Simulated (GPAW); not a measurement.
Input of a GPAW 26.7.0 run:

The input run.py:

```python
from ase import Atoms
from ase.eos import EquationOfState
from ase.io import Trajectory
from ase.units import GPa
from ase.parallel import parprint
from gpaw import GPAW, PW

atoms = Atoms(['Mo', 'S', 'S'],
              cell=[[1.58, 0.9122134253, 6.15],
                    [-1.58, 0.9122134253, 6.15],
                    [0.0, -1.8244268506, 6.15]],
              scaled_positions=[[0.0, 0.0, 0.0],
                                [0.417, 0.417, 0.417],
                                [0.25, 0.25, 0.25]],
              pbc=True)

traj = Trajectory('eos.traj', 'w')
volumes, energies = [], []
for x in [0.94, 0.96, 0.98, 1.0, 1.02, 1.04, 1.06]:
    a = atoms.copy()
    a.set_cell(atoms.cell * x**(1 / 3), scale_atoms=True)
    calc = GPAW(mode=PW(600),
                xc='MGGA_X_R2SCAN+MGGA_C_R2SCAN',
                kpts={'size': (7, 7, 7), 'gamma': True},
                occupations={'name': 'fermi-dirac', 'width': 0.05},
                nbands=25,
                convergence={'density': 1e-05, 'energy': 1e-05},
                maxiter=150,
                txt=f'eos-{x:.2f}.txt')
    a.calc = calc
    energies.append(a.get_potential_energy(force_consistent=True))
    volumes.append(a.get_volume())
    p = -a.get_stress()[:3].mean() / GPa
    calc.write(f'eos-{x:.2f}.gpw')
    traj.write(a)
    parprint(f'{x:.2f} {volumes[-1]:10.4f} A^3 {energies[-1]:14.6f} eV {p:9.3f} GPa', flush=True)

v0, e0, B = EquationOfState(volumes, energies, eos='birchmurnaghan').fit()
parprint(f'V0 = {v0:.4f} A^3, E0 = {e0:.6f} eV, B0 = {B / GPa:.2f} GPa')
```

Potentials or basis: GPAW PAW data sets (gpaw-data 1.2.1), pw.

The run is started by

```bash
$ OMP_NUM_THREADS=1 mpirun -n 4 gpaw python run.py
```

(1) What does it give for the equilibrium volume?

(2) What does it give for the bulk modulus at fixed shape and positions?

Answers

(1) 18.22 Å³/atom (rough: see the caveat).

(2) 148 GPa (rough).

Caveat: the cell was scaled at fixed shape and fractional positions, which overstates the stiffness of a crystal with free parameters, most of all of layers and chains; the PAW data sets were made with another functional, which shifts forces and pressure a little; the program warned that so skewed a cell can give wrong results.

Timing: a run of the r2SCAN equation of state behind this (3 atoms in its input) took 11 min of wall time on 4 MPI ranks of Arm Neoverse V2. The host was shared with other jobs.
